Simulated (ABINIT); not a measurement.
NbC (Niobocarbide):

```
Nb C
1.0
     0.00000    2.23455    2.23455
     2.23455    0.00000    2.23455
     2.23455    2.23455    0.00000
Nb C
1 1
Direct
  0.00000 0.00000 0.00000
  0.50000 0.50000 0.50000
```

Base run:

| Item | Value |
| --- | --- |
| Program | ABINIT 10.8.3 (patched build) |
| Functional | SOGGA |
| Potentials or basis | JTH PAW PBE v2.0 |
| Cutoff | 517 eV |
| k mesh | 10 × 10 × 10 |
| Occupations | fermi-dirac, width 0.05 eV |
| Spin | spin-orbit coupling, no magnetisation |

Its results: band gap on the k mesh none (metal or under the smearing width); pressure -6.9 GPa.

Q: After a change of settings the same cell gave: band gap on the k mesh none (metal or under the smearing width); pressure 5.3 GPa. Which change was it?
A. functional from SOGGA to AM05
B. functional from SOGGA to BP86; spin from spin-orbit coupling, no magnetisation to no spin polarisation
C. functional from SOGGA to BLYP; spin from spin-orbit coupling, no magnetisation to no spin polarisation
D. functional from SOGGA to revPBE

A: D.

revPBE binds less tightly than SOGGA, so the same cell stands under more pressure.

Caveats: the PAW data sets were made with another functional, which shifts forces and pressure a little.

Cost: 11 timed runs behind this (inputs of 2 atoms) needed 24 s to 2.5 min of wall time each (median 99 s), on one thread of Arm Neoverse V1 or Arm Neoverse V2. Among them: BLYP band structure, 24 s; AM05 band structure with spin-orbit coupling, 2.5 min. The times give a sense of scale, and aren't a controlled comparison. The hosts were shared with other jobs, which can slow a run.
